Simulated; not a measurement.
KAuF4: Quadrupolar parameters

The cell is a COD entry, ions relaxed with PBE at fixed cell.

Space group I4/mcm (No. 140); a = 5.9900, c = 11.3800 Å.

```csv
site,Wyckoff,site symmetry,x,y,z
K,4a,422,0.0000,0.0000,0.2500
Au,4d,m.mm,0.0000,0.5000,0.0000
F,16l,..m,0.1638,0.6638,0.1199
```

One atom of each set is listed; the run and its k-mesh use a cell of 12 atoms with edges of 7.09, 7.09, 7.09 Å.

The numbers come from a DFT calculation (PBE, plane waves and PAW, scalar-relativistic, 420 eV cutoff, Γ-centred 5×5×5 k-points, Fermi–Dirac smearing 0.02 eV).

V_zz is the principal component of the electric field gradient with the largest magnitude, η = (V_xx − V_yy)/V_zz and C_Q = eQV_zz/h.

³⁹K: I = 3/2, Q = 60.30 mb; ¹⁹⁷Au: I = 3/2, Q = 547.0 mb. Quadrupole moments are those of Pyykkö's year-2017 table.

| site | atoms | first shell | V_zz (10²¹ V/m²) | η | C_Q (MHz) |
| --- | --- | --- | --- | --- | --- |
| K | 2 | 8 F at 2.68 Å | 0.20 | 0.00 | 0.295 |
| Au | 2 | 4 F at 1.95 Å; also 4 F at 3.16 Å | -29.1 | 0.03 | -385 |
| F | 8 | 1 Au at 1.95 Å; also 2 K at 2.68 Å, 1 Au at 3.16 Å | 22.7 | 0.05 | – |

An axis of threefold or higher order runs through K, so V_zz lies along it and η is zero. At F V_zz points along its bond to Au (within 1°).

F has no stable isotope with a ground-state quadrupole moment in the table, so no C_Q is given.

Spin–orbit coupling is left out, which by the program's warning shifts gradients at and beside heavy atoms such as Au by some per cent, and by up to a factor of two.

Timing: the run behind this (12 atoms in its input) took 42 s of wall time on one thread of Arm Neoverse V1, with a peak memory of 0.58 GiB. The command was `dft run input.yaml --threads 1 --pin off --max-ram 3072MiB --backend cpu --events-out ev --progress --plain --runs-dir out`. The host was shared, so the time is rough. The program was a development build.
